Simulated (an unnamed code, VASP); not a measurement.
This is a calculation of TlCl for VASP 6.6.1.

Contents of INCAR:

```
PREC     = Accurate       # precision mode
ENCUT    = 900            # plane-wave cutoff, eV
EDIFF    = 1E-8           # SCF threshold, eV
ISMEAR   = 0              # smearing method
SIGMA    = 0.05           # smearing width, eV
LREAL    = False          # projectors in reciprocal space
LASPH    = True           # aspherical terms in the spheres
NELM     = 100            # most SCF steps
ALGO     = Normal         # electronic algorithm
ISIF     = 2              # what is computed and relaxed
LWAVE    = False          # write WAVECAR
LCHARG   = False          # write CHGCAR
LNONCOLLINEAR= True           # non-collinear magnetism
MAGMOM   = 0 0 0.5 0 0 0  # initial moments
LORBIT   = 11             # projections on sites
LSORBIT  = True           # spin-orbit coupling
GGA_COMPAT= False        
LORBMOM  = True         
METAGGA  = R2SCAN         # meta-GGA
LMIXTAU  = True         
LEFG     = True
```

File KPOINTS:

```
Automatic mesh
0
Gamma
  5 5 5
```

File POSCAR:

```
TlCl
1.0
    3.8340000000      0.0000000000      0.0000000000
    0.0000000000      3.8340000000      0.0000000000
    0.0000000000      0.0000000000      3.8340000000
Tl Cl
1 1
Direct
    0.0000000000      0.0000000000      0.0000000000
    0.5000000000      0.5000000000      0.5000000000
```

Potentials or basis: VASP PAW PBE potentials, release 64 (Tl_d, Cl_h).

The run is started by

```bash
$ cat potpaw_PBE.64/Tl_d/POTCAR potpaw_PBE.64/Cl_h/POTCAR > POTCAR
$ mpirun -np 1 vasp_ncl > vasp.out
```

Task: Set up the same calculation for the unnamed code. Potentials there: unnamed-code PAW.

Result: As run (the cutoff follows the program's own potentials):

The input input.yaml:

```yaml
crystal:
  lattice:
    - [3.834, 0.0, 0.0]
    - [0.0, 3.834, 0.0]
    - [0.0, 0.0, 3.834]
  atoms:
    - { symbol: Tl, position: [0.0, 0.0, 0.0], spin: 0.5, spin_axis: [0.0, 0.0, 0.5] }
    - { symbol: Cl, position: [0.5, 0.5, 0.5] }
hamiltonian:
  xc: r2scan
  pseudopotentials: { kind: paw_fr }
magnetization:
  noncollinear: true
  spin_orbit: true
kpoints:
  mp_grid: { grid: [5, 5, 5] }
scf:
  occupations: { method: gaussian, width: 0.05 }
output:
  forces: true
  stress: true
  eigenvalues: true
  efg: {}
```

Potentials or basis: unnamed-code PAW.

The run is started by

```bash
$ dft run input.yaml --threads 2 --pin off --max-ram 5632MiB --backend cpu --events-out ev --progress --plain --runs-dir out
```

Both were run:

|  | VASP | unnamed code | unnamed code less VASP |
| --- | --- | --- | --- |
| gap on the k mesh at the Fermi level (eV) | 3.02 | 2.89 | -0.127 |
| least direct gap on the mesh (eV) | 3.17 | 3.11 | -0.063 |
| pressure (GPa) | 0.0 | -0.1 | -0.06 |
| net moment per atom (μB) | 0.00 | 0.00 | 0.000 |
| Vzz of the field gradient on the site that differs most (V/Å²) | 0.0 | 0.0 | 0.00 |

Caveats: the PAW data sets were made with another functional, which shifts forces and pressure a little (VASP); odd divisions of the mesh miss points on the zone boundary, where band edges often lie, so the gap on the mesh can be too wide (unnamed code); the PAW data sets come from PBE, with cores solved anew for the run's functional, which leaves a small shift of forces and pressure (unnamed code); the starting moments weren't kept (unnamed code).

Run times:

- unnamed code: 35 s of wall time on 2 threads of an Intel Xeon at 2.5 GHz (Skylake/Cascade Lake), started by `dft run input.yaml --threads 2 --pin off --max-ram 5632MiB --backend cpu --events-out ev --progress --plain --runs-dir out`.

Each time is that of a single run on a shared host, so it is rough. A time includes anything else that the run computed. The unnamed code was a development build.
